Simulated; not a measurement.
# WN₂: a line through a two-coordinate scan, part 2 of 2

Aim: follow the energy of WN₂ (P-6m2, No. 187; 3 atoms in the cell) along one coordinate, shift of N2 along [0 0 1], with the other held at c/a of the conventional cell at fixed volume = 1.308.

DFT LDA, scalar-relativistic, plane waves, PAW.

### 10 Changed: dispersion d4, mixing.algorithm anderson, mixing.beta 0.05, ecutwfc left out

input.yaml

```yaml
crystal:
  lattice:
    - [2.9038781539, 0.0, 0.0]
    - [-1.4519390769, 2.5148322508, 0.0]
    - [0.0, 0.0, 3.7982726253]
  atoms:
    - { symbol: W, position: [0.6666666667, 0.3333333333, 0.5] }
    - { symbol: "N", position: [0.0, 0.0, 0.8484769042] }
    - { symbol: "N", position: [0.0, 0.0, 0.1515230958] }
kpoints:
  mp_grid: { grid: [12, 12, 8] }
hamiltonian:
  xc: lda
  pseudopotentials: { kind: paw }
  dispersion: d4
scf:
  occupations: { method: gaussian, width: 0.05 }
  mixing: { algorithm: anderson, beta: 0.05 }
output:
  forces: true
  eigenvalues: true
  stress: true
```

Command:

```sh
$ dft run input.yaml --threads 1 --pin off --max-ram 2048MiB --backend cpu --events-out ev --progress --plain --runs-dir out
```

Output, shortened:

```text
Warning: the engine holds no damping parameters fitted to this dispersion correction and functional, so the run takes those fitted to pbe (hamiltonian.dispersion, under Limitations)
Warning: RAYON_NUM_THREADS=1 ignored (pool sized by the plan → 1); use --threads N
[...]
Pseudopotentials: kind: paw
Pseudopotential: W, paw, valence charge 14, recommended cutoff 420 eV (normal), W.paw
Pseudopotential: N, paw, valence charge 5, recommended cutoff 420 eV (normal), N.paw
Functional definition: SPW92
[...]
Crystal: 3 atoms, lattice volume = 27.738 Å³
Basis set: ecut = 420 eV, 529 PW (Γ)
Bands: 16, of which v1, the nominal top of the filled ones, is band 12 counted from 1 (11 counted from 0)
Symmetry: 12 space group operations
Space group: P-6m2 (ITA 187), of the structure as read, at distance tolerance 3.0e-5 Å
k-points: 95 of 1152 (time reversal used)
[...]
SCF converged after 15 iterations
Stability not checked: this state was not tested for a lower state beside it, because the mixer in use, unlike msr1, does not test its closes by its own steps (another_mixer; see scf.mixing.algorithm and scf.lower_state_search)
Free energy (F): -10878.822914 eV
[...]
E sigma→0 (E₀):  -10878.822723 eV
Entropy (-TS):   -0.000383 eV (-0.128 meV/atom)
Fermi energy:    18.613013 eV
[...]
--- Forces (eV/Å), atoms counted from 1 ---
  atom   1  W      0.00000000     0.00000000     0.00000000
  atom   2  N      0.00000000     0.00000000   -15.11723676
  atom   3  N      0.00000000     0.00000000    15.11723676
[...]
--- Stress (GPa, compression-positive) ---
      -20.724347      -0.000000       0.000000
       -0.000000     -20.724347       0.000000
        0.000000       0.000000      88.551009
  P = ⅓ Tr σ = 15.7008 GPa (157.008 kbar)
--- Band table (eV; the first three rows and the last of 95) ---
  k-point 0: bands = ["-56.2131", "-20.4758", "-20.2004", "-20.2004", "-5.5600", "6.2436", "7.2023", "10.9729", "10.9729", "15.7656", "17.2033", "17.2033", "18.3869", "18.3869", "21.8143", "23.1668"]
[...]
```

Wall time 14 s (1 thread of Arm Neoverse N1, shared host); peak memory 0.31 GiB.

| run | ending | energy change | pressure (GPa) | gap (eV) | force (eV/Å) | cycles | time |
| --- | --- | --- | --- | --- | --- | --- | --- |
| step 9 | converged | 0 | 21.6 | 0.00 | 15.09 | 6 | 8.5 s |
| variant | converged | -369.3 meV/atom (offset of the dispersion model) | 15.7 | 0.00 | 15.12 | 15 | 14 s |

Changing the dispersion term, mixing and cutoff moves the energy by -369.3 meV/atom, and the pressure goes from 21.6 to 15.7 GPa and the largest force goes from 15.09 to 15.12 eV/Å. Cost: 15 SCF cycles against 6, 14 s against 8.5 s.

### 11 Point (0.168 Å, 1.308)

input.yaml

```yaml
crystal:
  lattice:
    - [2.9038781539, 0.0, 0.0]
    - [-1.4519390769, 2.5148322508, 0.0]
    - [0.0, 0.0, 3.7982726253]
  atoms:
    - { symbol: W, position: [0.6666666667, 0.3333333333, 0.5] }
    - { symbol: "N", position: [0.0, 0.0, 0.8629571224] }
    - { symbol: "N", position: [0.0, 0.0, 0.1370428776] }
basis:
  ecutwfc: 520.0
kpoints:
  mp_grid: { grid: [12, 12, 8] }
hamiltonian:
  xc: lda
  pseudopotentials: { kind: paw }
scf:
  occupations: { method: gaussian, width: 0.05 }
output:
  forces: true
  stress: true
  eigenvalues: true
```

Command:

```sh
$ dft run input.yaml --threads 1 --pin off --max-ram 2048MiB --backend cpu --events-out ev --progress --plain --runs-dir out
```

Output, shortened:

```text
Warning: RAYON_NUM_THREADS=1 ignored (pool sized by the plan → 1); use --threads N
[...]
[... 4 set-up lines as earlier in the session ...]
[...]
Crystal: 3 atoms, lattice volume = 27.738 Å³
Basis set: ecut = 520 eV, 747 PW (Γ)
Bands: 16, of which v1, the nominal top of the filled ones, is band 12 counted from 1 (11 counted from 0)
[... 2 set-up lines as earlier in the session ...]
k-points: 95 of 1152 (time reversal used)
[...]
SCF iter   1: F=—  HF=-10875.382268 eV  |F-HF|=—  |Δ(HF+E_count)|=         —  Δρ=3.63e-2  dr2=5.14e-1  ethr=1.77e-3  ⟨swp⟩=6.0  Hψ=8220  notcnv=0
[...]
SCF iter   6: F=-10875.273970 eV  HF=-10875.273970 eV  |F-HF|=4.57e-9  |Δ(HF+E_count)|=   1.69e-7  Δρ=1.19e-5  dr2=1.33e-8  ethr=4.17e-10  ⟨swp⟩=7.7  Hψ=7736  notcnv=0
[...]
SCF converged after 6 iterations
Free energy (F): -10875.273970 eV
[...]
E sigma→0 (E₀):  -10875.273892 eV
Entropy (-TS):   -0.000157 eV (-0.052 meV/atom)
Fermi energy:    18.842783 eV
[...]
--- Forces (eV/Å), atoms counted from 1 ---
  atom   1  W      0.00000000     0.00000000     0.00000000
  atom   2  N      0.00000000     0.00000000   -31.12063327
  atom   3  N      0.00000000     0.00000000    31.12063327
[...]
--- Stress (GPa, compression-positive) ---
      -15.373296      -0.000000       0.000000
       -0.000000     -15.373296       0.000000
        0.000000       0.000000     190.570952
  P = ⅓ Tr σ = 53.2748 GPa (532.748 kbar)
--- Band table (eV; the first three rows and the last of 95) ---
  k-point 0: bands = ["-55.8839", "-20.1887", "-19.8657", "-19.8657", "-7.3574", "6.0469", "7.4230", "9.9844", "9.9844", "15.3693", "17.8726", "17.8726", "18.1193", "18.1193", "21.8562", "23.6773"]
[...]
```

It took 8.8 s on 1 thread of Arm Neoverse N1, shared host; peak memory 0.33 GiB.

That is 1312 meV/atom from the zero.

### 12 Results

This closing draws on all 2 parts.

| shift of N2 along [0 0 1], its symmetry partners moved as symmetry demands (measured in the relaxed cell) (Å) | step | energy (meV/atom) | slope (meV/atom per Å) | pressure (GPa) | band gap on the k-mesh (eV) | largest force on an atom (eV/Å) |
| --- | --- | --- | --- | --- | --- | --- |
| −0.168 | 3 | 398 | −3892 | 31.7 | 0.00 | 5.9 |
| −0.112 | 4 | 199 | −3162 | 17.2 | 0.27 | 4.8 |
| −0.056 | 5 | 57 | −1809 | 7.1 | 1.20 | 2.8 |
| 0.000 | 6 | 11 | 350 | 2.6 | 1.06 | 0.5 |
| 0.056 | 7 | 123 | 3981 | 6.4 | 0.20 | 6.1 |
| 0.112 | 9 | 498 | 9883 | 21.6 | 0.00 | 15.1 |
| 0.168 | 11 | 1312 | 20377 | 53.3 | 0.00 | 31.1 |

Energies count from the relaxed crystal. Slopes come from the forces (and the stress, where the cell changes), not from differences of energies.

| run | outcome |
| --- | --- |
| step 8, run with mp_grid.shift [0.5, 0.5, 0.5], ecutwfc left out (against step 7) | +4.9 meV/atom; the gap on the mesh goes from 0.20 to 0.61 eV |
| step 10, run with dispersion d4, mixing.algorithm anderson, mixing.beta 0.05, ecutwfc left out (against step 9) | -369.3 meV/atom; the pressure goes from 21.6 to 15.7 GPa; the largest force goes from 15.09 to 15.12 eV/Å |

In words: Along the line the energy is lowest at 0.000 Å, 11 meV/atom from the zero. Energies and slopes round the minimum, fitted together, put the minimum at −0.0073 Å, with a curvature of about 46000 meV/atom per Å². The well is lopsided: two grid steps out, the energy rises by 188 meV/atom towards smaller values and 487 meV/atom towards larger ones. The highest point computed, at 0.168 Å, lies 1301 meV/atom above the lowest. The gap on the mesh reads zero on part of the line; semilocal functionals close small gaps early. This is one cut through a surface in two coordinates; the map's lowest point lies off it. With the other coordinates free, the energies away from the reference would be the same or lower. The gap on the mesh closes on part of the grid. These runs have no spin-orbit coupling; with W it would split and shift bands. Where forces pass 15 eV/Å atoms stand far too close, the PAW spheres overlap strongly and those numbers are rough.
